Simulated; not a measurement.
Compressing KAgSe: a fit and a missing row

KAgSe, P4/nmm, a = 4.509 Å, c = 7.691 Å. The structure is a COD entry; whether it is the stable form wasn't checked. The program: r2SCAN, PAW, 500 eV, Γ-centred 6×6×4 mesh on 6 atoms, Gaussian smearing 0.02 eV; no spin polarisation. Shape and atoms are relaxed at each volume; pressure is positive in compression.

| V (Å³/atom) | P (GPa) |
| --- | --- |
| 24.494 | ? |
| 25.276 | 1.02 |
| 26.057 | 0.00 |
| 26.839 | -0.83 |
| 27.621 | -1.48 |

**Question.** Take V0 = 26.057 Å³/atom, fit the third-order Birch–Murnaghan form to the other rows, and predict the missing pressure.

**Answer.** With the Eulerian strain f = ½[(V0/V)^(2/3) − 1] and y = P/[3f(1 + 2f)^(5/2)], the form is the line y = B0 + 1.5 B0 (B0′ − 4) f. Rows (f, y): 0.01025, 31.5; -0.00976, 29.8; -0.01906, 28.5. Means f = -0.006190, y = 29.933; Σ(Δf)² = 0.0004487, ΣΔfΔy = 0.04468; the slope is their ratio. y = 30.55 + 99.58 f GPa, so B0 = 30.6 GPa and B0′ = 4 + 2 × (99.58)/(3 × 30.55) = 6.17. At V = 24.494, f = 0.02105, y = 32.65 and P = 2.29 GPa. The run gave 2.27 GPa, so the fit is 0.02 GPa too high, a small miss on the scale of the series. The form still works here, 33 % of the fitted range beyond its end.

Cost: 5 runs of about 10 core-minutes in all, on Arm Neoverse V2 (shared hosts).